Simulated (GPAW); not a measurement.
The system is MnN.

```
Mn N
1.0
     0.00000    2.11547    2.11547
     2.11547    0.00000    2.11547
     2.11547    2.11547    0.00000
Mn N
1 1
Direct
  0.00000 0.00000 0.00000
  0.75000 0.75000 0.75000
```

Measurements of this composition are mostly on another form, of space group No. 139.

Base run:

```yaml
Program: GPAW 26.7.0
Functional: PBE
Potentials_or_basis: GPAW PAW data sets (gpaw-data 1.2.1)
Cutoff: 800 eV
Basis: pw
k_mesh: 8 × 8 × 8
Occupations: fermi-dirac, width 0.05 eV
Spin: collinear spin, ferromagnetic start
Starting_moments: "[4.0, 0.0] μB"
Hubbard_terms: Mn d U = 5 eV
```

Its results: band gap on the k mesh none (metal or under the smearing width); pressure 76.0 GPa; net moment 3.67 μB per cell; site moments Mn +3.73; N -0.11 μB.

Problem. The run is repeated on the same cell with these changes: hubbard terms from Mn d U = 5 eV to Mn d U = 4 eV. What comes out?

Solution. Band gap on the k mesh none (metal or under the smearing width); pressure 63.7 GPa; net moment 3.38 μB per cell; site moments Mn +3.46; N -0.09 μB.

Caveats: the pressure on the cell as given is tens of GPa; a cell with one magnetic atom can't hold antiferromagnetic order, which such compounds often take.

Of two timed runs behind this (PBE+U single point; inputs of 2 atoms), the shorter needed 20 s of wall time and the longer 21 s, on one thread of Arm Neoverse V2. The hosts were shared, so the times are rough.
